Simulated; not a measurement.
# Levels of theory for SiO2 (Ima2)

All numbers come from an electronic-structure code. (Simulation; spin polarisation is off.)

A 12-atom cell of SiO2 started from a crystallographic database, relaxed with r2SCAN. Space group Ima2 (No. 46), orthorhombic; conventional cell a = 9.837 Å, b = 8.545 Å, c = 5.104 Å, 17.88 Å³ an atom. Around Si lie 4 O at 1.60–1.62 Å; around O lie 2 Si at 1.61–1.62 Å; around O lie 2 Si at 1.62 Å; around O lie 2 Si at 1.60 Å.

```
Si O
1.0
    -4.91856    4.27272    2.55191
     4.91856   -4.27272    2.55191
     4.91856    4.27272   -2.55191
Si O
4 8
Direct
  0.85020 0.59239 0.44182
  0.15057 0.40837 0.55818
  0.85020 0.90837 0.75781
  0.15057 0.09239 0.24219
  0.92291 0.76839 0.27207
  0.49633 0.65085 0.72793
  0.92291 0.15085 0.65452
  0.49633 0.26839 0.34548
  0.92292 0.77352 0.64940
  0.12412 0.27352 0.35060
  0.06190 0.56190 0.50000
  0.06190 0.06190 0.00000
```

Relaxed lattice by functional, symmetry kept:
```
functional  k mesh  a (Å)  b (Å)  c (Å)  volume (Å³/atom)
       PBE   6×6×6  9.917  8.630  5.162             18.41
    r2SCAN   6×6×6  9.837  8.545  5.104             17.88
```

Band edges at fixed r2SCAN geometry:
```tsv
level	k mesh	gap (eV)	kind	edges	least direct gap (eV)
r2SCAN	6×6×6	6.45	indirect	(0.188, 0.448, -0.448) → Γ	6.70
HSE06	4×4×4	7.45	indirect	(0.188, 0.448, -0.448) → Γ	7.71
PBE0	4×4×4	8.22	indirect	(0.188, 0.448, -0.448) → Γ	8.47
```
Wave cutoffs: 420 eV, 500 eV (r2SCAN).
Points off the special ones are mesh points or PBE's searched band edges, reused at the other levels. PBE's own run along the path (5.73 eV) came before the search for the edges and missed one, so it isn't listed.

The HSE06 gap is indirect, 7.45 eV (k = (0.188, 0.448, -0.448) to Γ), below the direct gap of 7.71 eV at Γ.

Among these functionals the gap stays indirect.

r2SCAN (ground state on 6×6×6): The electronic dielectric tensor ε∞ is 1.91 along x and y, 1.96 along z. Born charges, averaged over directions: Si +3.26, O -1.69 to -1.60 e. The program notes that the ground state's band table doesn't vouch for all the bands that the response reads.

Coordinates of k points refer to the reciprocal vectors of the primitive cell of the runs.

Timing: 7 timed runs behind this (inputs of 12 atoms) took 20 s to 2.9 min of wall time each (median 99 s), on one NVIDIA H100 GPU, with 2 threads of AMD EPYC 7R13 (Zen 3). Of these: r2SCAN single point, 20 s; PBE band structure, 23 s; r2SCAN relaxation, 58 s; HSE06 single point, 99 s; PBE0 single point, 1.7 min; PBE relaxation, 2.6 min. This isn't a like-for-like benchmark. The hosts were shared, so the times are rough. The program was a development build.
